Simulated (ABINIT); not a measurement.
# AlIr (Pm-3m) in ABINIT: equation of state

How stiff is AlIr in PBEsol, and what volume does it want? The cell is scaled to several volumes.

Program: ABINIT 10.8.3 (patched build). These are calculated values, not measurements. Logs are shortened: lines on timing, memory, paths and dates and some standing lists are left out, and cuts for length are marked. The log counts tension as positive stress, the text compression.

**1. Starting point**

Symmetry: Pm-3m, No. 221, cubic system. Conventional cell: a = 2.995 Å, b = 2.995 Å, c = 2.995 Å, α = 90.00°, β = 90.00°, γ = 90.00°. Ir (site symmetry m-3m) has 8 Al at 2.59 Å as nearest neighbours. Al (site symmetry m-3m) is surrounded by 8 Ir at 2.59 Å.

The cell comes from a database or a generator and needn't be the stable form of this composition.

**2. Equation of state, PBEsol**

Input file run.abi:

```
# Datasets: one volume each
ndtset 7
getwfk -1
scalecart1 3*0.9795861087
scalecart2 3*0.9864848297
scalecart3 3*0.9932883884
scalecart4 3*1.0000000000
scalecart5 3*1.0066227096
scalecart6 3*1.0131594038
scalecart7 3*1.0196128224

# Pseudopotentials
pp_dirpath "./"
pseudos "Ir.GGA_PBE-JTH.xml, Al.GGA_PBE-JTH.xml"

# Structure
acell 5.6588885317 5.6588885317 5.6588885317
rprim
     1.0000000000     0.0000000000     0.0000000000
     0.0000000000     1.0000000000     0.0000000000
     0.0000000000     0.0000000000     1.0000000000
ntypat 2
znucl 77 13
natom 2
typat 1 2
xred
     0.5000000000     0.5000000000     0.5000000000
     0.0000000000     0.0000000000     0.0000000000

# Plane-wave basis
ecut 16.0
pawecutdg 32.0
pawxcdev 0

# k points
kptopt 1
ngkpt 9 9 9
nshiftk 1
shiftk 0.0 0.0 0.0

# Exchange and correlation
ixc -116133

# Bands and occupations
nband 13
occopt 3
tsmear 0.05 eV

# SCF cycle
nstep 100
tolvrs 1.0e-9

# Output
iomode 3
prtwf 1
prtden 0
prteig 0
prtebands 0
enunit 2
```

Potentials or basis: JTH PAW PBE v2.0.

Run with:

```console
$ abinit run.abi > log 2>&1
```

run.abo:

```text
.Version 10.8.3 of ABINIT
 DATASET    1 : space group Pm -3 m (#221); Bravais cP (primitive cubic)
================================================================================
 Values of the parameters that define the memory need for DATASET  1.
     intxc =       0    ionmov =       0      iscf =      17    lmnmax =      18
     lnmax =       6     mgfft =      20  mpssoang =       3    mqgrid =    3001
     natom =       2  nloc_mem =       2    nspden =       1   nspinor =       1
    nsppol =       1      nsym =      48    n1xccc =       1    ntypat =       2
    occopt =       3   xclevel =       2
       mpw =         530          nfft =        8000          nkpt =          35
 PAW method is used; the additional fine FFT grid is defined by:
   mgfftf=        30    nfftf =     27000
================================================================================
================================================================================
[... 71 lines left out ...]
 DATASET    7 : space group Pm -3 m (#221); Bravais cP (primitive cubic)
================================================================================
 Values of the parameters that define the memory need for DATASET  7.
     intxc =       0    ionmov =       0      iscf =      17    lmnmax =      18
     lnmax =       6     mgfft =      24  mpssoang =       3    mqgrid =    3001
     natom =       2  nloc_mem =       2    nspden =       1   nspinor =       1
    nsppol =       1      nsym =      48    n1xccc =       1    ntypat =       2
    occopt =       3   xclevel =       2
       mpw =         600          nfft =       13824          nkpt =          35
 PAW method is used; the additional fine FFT grid is defined by:
   mgfftf=        30    nfftf =     27000
================================================================================
================================================================================

--------------------------------------------------------------------------------
------------- Echo of variables that govern the present computation ------------
--------------------------------------------------------------------------------
 -outvars: echo values of preprocessed input variables --------
            acell      5.6588885317E+00  5.6588885317E+00  5.6588885317E+00 Bohr
              amu      1.92220000E+02  2.69815390E+01
             ecut      1.60000000E+01 Hartree
           enunit           2
           getwfk          -1
              ixc     -116133
           jdtset        1    2    3    4    5    6    7
         kptrlatt        9    0    0      0    9    0      0    0    9
          kptrlen1     4.98903174E+01
          kptrlen2     5.02416692E+01
          kptrlen3     5.05881744E+01
          kptrlen4     5.09299968E+01
          kptrlen5     5.12672914E+01
          kptrlen6     5.16002052E+01
          kptrlen7     5.19288778E+01
            natom           2
            nband          13
           ndtset           7
            ngfft1         20      20      20
            ngfft2         24      24      24
[... 116 lines left out ...]
         ecut(hartree)=     32.000   => boxcut(ratio)=   2.12524

--- Pseudopotential description ------------------------------------------------
- pspini: atom type   1  psp file is ./Ir.GGA_PBE-JTH.xml
 Pseudopotential format is: paw10
 basis_size (lnmax)=  6 (lmn_size= 18), orbitals=   0   0   1   1   2   2
 Spheres core radius: rc_sph= 2.51065676
 Shapefunction is SIN type: shapef(r)=[sin(pi*r/rshp)/(pi*r/rshp)]**2
 Radius for shape functions =  2.20407242
 Compensation charge density is not taken into account in XC energy/potential

- pspini: atom type   2  psp file is ./Al.GGA_PBE-JTH.xml
 Pseudopotential format is: paw10
 basis_size (lnmax)=  4 (lmn_size=  8), orbitals=   0   0   1   1
 Spheres core radius: rc_sph= 1.90363307
 Shapefunction is SIN type: shapef(r)=[sin(pi*r/rshp)/(pi*r/rshp)]**2
 Radius for shape functions =  1.60786206
 Compensation charge density is not taken into account in XC energy/potential

   5.65293540E+02                                ecore*ucvol(ha*bohr**3)
--------------------------------------------------------------------------------

================================================================================

--- !BeginCycle
iteration_state: {dtset: 1, }
solver: {iscf: 17, nstep: 100, nline: 4, wfoptalg: 10, }
tolerances: {tolvrs: 1.00E-09, }
...
[... 1294 lines left out ...]
-Cartesian components of stress tensor (GPa)         [Pressure= -1.3419E+01 GPa]
- sigma(1 1)=  1.34188989E+01  sigma(3 2)=  0.00000000E+00
- sigma(2 2)=  1.34188989E+01  sigma(3 1)=  0.00000000E+00
- sigma(3 3)=  1.34188989E+01  sigma(2 1)=  0.00000000E+00

== END DATASET(S) ==============================================================
================================================================================

 -outvars: echo values of variables after computation  --------
            acell      5.6588885317E+00  5.6588885317E+00  5.6588885317E+00 Bohr
           etotal1    -7.9287886255E+01
           etotal2    -7.9289549355E+01
           etotal3    -7.9290452435E+01
           etotal4    -7.9290674653E+01
           etotal5    -7.9290293819E+01
           etotal6    -7.9289366809E+01
           etotal7    -7.9287956462E+01
            fcart1    -0.0000000000E+00 -0.0000000000E+00 -0.0000000000E+00
                      -0.0000000000E+00 -0.0000000000E+00 -0.0000000000E+00
            fcart2    -0.0000000000E+00 -0.0000000000E+00 -0.0000000000E+00
                      -0.0000000000E+00 -0.0000000000E+00 -0.0000000000E+00
            fcart3    -0.0000000000E+00 -0.0000000000E+00 -0.0000000000E+00
                      -0.0000000000E+00 -0.0000000000E+00 -0.0000000000E+00
            fcart4    -0.0000000000E+00 -0.0000000000E+00 -0.0000000000E+00
                      -0.0000000000E+00 -0.0000000000E+00 -0.0000000000E+00
            fcart5    -0.0000000000E+00 -0.0000000000E+00 -0.0000000000E+00
                      -0.0000000000E+00 -0.0000000000E+00 -0.0000000000E+00
[... 38 lines left out ...]
                       0.0000000000E+00  0.0000000000E+00  0.0000000000E+00
           xangst1     1.4667121654E+00  1.4667121654E+00  1.4667121654E+00
                       0.0000000000E+00  0.0000000000E+00  0.0000000000E+00
           xangst2     1.4770414646E+00  1.4770414646E+00  1.4770414646E+00
                       0.0000000000E+00  0.0000000000E+00  0.0000000000E+00
           xangst3     1.4872282795E+00  1.4872282795E+00  1.4872282795E+00
                       0.0000000000E+00  0.0000000000E+00  0.0000000000E+00
           xangst4     1.4972774240E+00  1.4972774240E+00  1.4972774240E+00
                       0.0000000000E+00  0.0000000000E+00  0.0000000000E+00
           xangst5     1.5071934576E+00  1.5071934576E+00  1.5071934576E+00
                       0.0000000000E+00  0.0000000000E+00  0.0000000000E+00
           xangst6     1.5169807022E+00  1.5169807022E+00  1.5169807022E+00
                       0.0000000000E+00  0.0000000000E+00  0.0000000000E+00
           xangst7     1.5266432602E+00  1.5266432602E+00  1.5266432602E+00
                       0.0000000000E+00  0.0000000000E+00  0.0000000000E+00
             xred      5.0000000000E-01  5.0000000000E-01  5.0000000000E-01
                       0.0000000000E+00  0.0000000000E+00  0.0000000000E+00
 Calculation completed.
```

Wall time 64 s (1 thread of Arm Neoverse V2, shared host); peak memory 0.13 GiB.

What came out:

- Equilibrium volume: 13.39 Å³/atom
- Bulk modulus: 249 GPa
- Pressure derivative of the bulk modulus: 4.6

Energy against volume, from the lowest point:
```csv
volume (Å³/atom),energy (meV/atom)
12.621,37.94
12.890,15.31
13.158,3.02
13.427,0.00
13.695,5.18
13.964,17.79
14.232,36.98
```

Caveat: pressures at fixed basis lie under the slope of the energies; the PAW data sets were made with another functional, which shifts forces and pressure a little. Spin-orbit coupling is left out, which matters for the levels of Ir.
